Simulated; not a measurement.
## ZrO2 — electrostatic potentials at the O nuclei

Cell: a structure deposited in the COD, taken as it stands.

Space group P2_1/c (No. 14); a = 5.1505, b = 5.2116, c = 5.3173 Å, β = 99.23°.

| site | Wyckoff | site symmetry | x | y | z |
| --- | --- | --- | --- | --- | --- |
| Zr | 4e | 1 | 0.2754 | 0.0395 | 0.2083 |
| O5 | 4e | 1 | 0.0700 | 0.3317 | 0.3447 |
| O9 | 4e | 1 | 0.4496 | 0.7569 | 0.4792 |

One atom of each set is listed.

Level of theory: DFT, PBE, plane waves and PAW (field gradients read without the response of the frozen cores, which leaves them typically 4 to 6 % off), scalar-relativistic, 420 eV cutoff, Γ-centred 5×5×5 k-points, Fermi–Dirac smearing 0.02 eV.

The potential at a nucleus is that of all electrons and the other nuclei. A higher potential binds the core electrons more strongly, so differences between sites of one element are the initial-state part of core-level shifts.

Q: Rank the O sites by the potential at the nucleus, lowest first, and give each against the lowest.
A. O9: 4 Zr at 2.15–2.27 Å
B. O5: 3 Zr at 2.05–2.16 Å

A: B (0.00 V), A (0.44 V).

At this cell the PBE pressure is 5 GPa, with principal stresses up to 5 GPa in size, so it isn't the equilibrium cell of PBE.

Time and hardware: the run behind this (12 atoms in its input) needed 12 s on one thread of AMD EPYC 9R14 (Zen 4), with a peak memory of 0.58 GiB. Command: `dft run input.yaml --threads 1 --pin off --max-ram 3072MiB --backend cpu --events-out ev --progress --plain --runs-dir out`. The host was shared, so the time is rough. The program was a development build.
